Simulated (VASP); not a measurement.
# Al₂Au: X-ray absorption at a core edge

Al₂Au, Fm-3m (no. 225), 24 atoms in the cell. LDA, X-ray absorption, supercell core hole; PAW potentials Al_GW, Au_GW (LDA set).

Element with the hole: Al; Shell: 2p; Electrons taken from the shell: 1; Excited electron: added to the valence; Approximation: final; Cell repeated: 2 × 2 × 2; k-point spacing (1/Å): 0.2.

## Input

INCAR:
```
SYSTEM = Al2Au
GGA      = CA             ! functional
PREC     = Normal         ! precision mode
ENCUT    = 300            ! plane-wave cutoff, eV
EDIFF    = 1E-5           ! SCF threshold, eV
LREAL    = Auto         
LASPH    = .TRUE.         ! aspherical terms in the spheres
ALGO     = Normal         ! electronic algorithm
NELM     = 120            ! most SCF steps
LWAVE    = .FALSE.        ! write WAVECAR
LCHARG   = .FALSE.        ! write CHGCAR
ISMEAR   = 0              ! smearing method
SIGMA    = 0.1            ! smearing width, eV
ICORELEVEL= 2            
CLNT     = 1            
CLN      = 2            
CLL      = 1            
CLZ      = 1            
CH_LSPEC = .TRUE.       
CH_SIGMA = 0.3          
CH_NEDOS = 2000         
CH_AMPLIFICATION= 240.0        
NBANDS   = 280            ! bands
```

KPOINTS:
```
Automatic mesh
0
Gamma
  5 5 5
  0 0 0
```

POSCAR:
```
Al2Au
1.0
    0.0000000000      6.0000000000      6.0000000000
    6.0000000000      0.0000000000      6.0000000000
    6.0000000000      6.0000000000      0.0000000000
Al Al Au
1 15 8
Direct
    0.3750000000      0.3750000000      0.3750000000
    0.3750000000      0.3750000000      0.8750000000
    0.3750000000      0.8750000000      0.3750000000
    0.3750000000      0.8750000000      0.8750000000
    0.8750000000      0.3750000000      0.3750000000
    0.8750000000      0.3750000000      0.8750000000
    0.8750000000      0.8750000000      0.3750000000
    0.8750000000      0.8750000000      0.8750000000
    0.1250000000      0.1250000000      0.1250000000
    0.1250000000      0.1250000000      0.6250000000
    0.1250000000      0.6250000000      0.1250000000
    0.1250000000      0.6250000000      0.6250000000
    0.6250000000      0.1250000000      0.1250000000
    0.6250000000      0.1250000000      0.6250000000
    0.6250000000      0.6250000000      0.1250000000
    0.6250000000      0.6250000000      0.6250000000
    0.0000000000      0.0000000000      0.0000000000
    0.0000000000      0.0000000000      0.5000000000
    0.0000000000      0.5000000000      0.0000000000
    0.0000000000      0.5000000000      0.5000000000
    0.5000000000      0.0000000000      0.0000000000
    0.5000000000      0.0000000000      0.5000000000
    0.5000000000      0.5000000000      0.0000000000
    0.5000000000      0.5000000000      0.5000000000
```

Commands:
```
cat potpaw_LDA.64/Al_GW/POTCAR potpaw_LDA.64/Al_GW/POTCAR potpaw_LDA.64/Au_GW/POTCAR > POTCAR
mpirun -np 4 vasp_std > vasp.out
```

## Result

- Onset on the program's own scale (eV): 77.2
- Main peak above the onset (eV): 17.5

Peaks of the broadened spectrum:

| Above the onset (eV) | Height relative to the largest peak |
|---|---|
| 1.2 | 0.38 |
| 8.7 | 0.54 |
| 12.2 | 0.77 |
| 14.0 | 0.83 |
| 16.4 | 0.99 |
| 17.5 | 1.00 |

Spectrum, largest value 1:

| Energy from the onset (eV) | Intensity |
|---|---|
| -3 | 0.00 |
| -2 | 0.00 |
| -1 | 0.03 |
| 0 | 0.19 |
| 1 | 0.38 |
| 2 | 0.32 |
| 3 | 0.27 |
| 4 | 0.28 |
| 5 | 0.33 |
| 6 | 0.35 |
| 7 | 0.40 |
| 8 | 0.49 |
| 9 | 0.53 |
| 10 | 0.55 |
| 11 | 0.70 |
| 12 | 0.76 |
| 13 | 0.76 |
| 14 | 0.83 |
| 15 | 0.79 |
| 16 | 0.97 |
| 17 | 0.99 |
| 18 | 0.97 |
| 19 | 0.82 |
| 20 | 0.87 |

The onset is where the spectrum, broadened by 0.6 eV, first reaches half the height of its first peak; its absolute energy rests on the level of a frozen core, so only differences between like runs count.

VASP 6.6.1 took 96 s on 4 cores (AMD EPYC 9R45 (Zen 5)), a shared host.
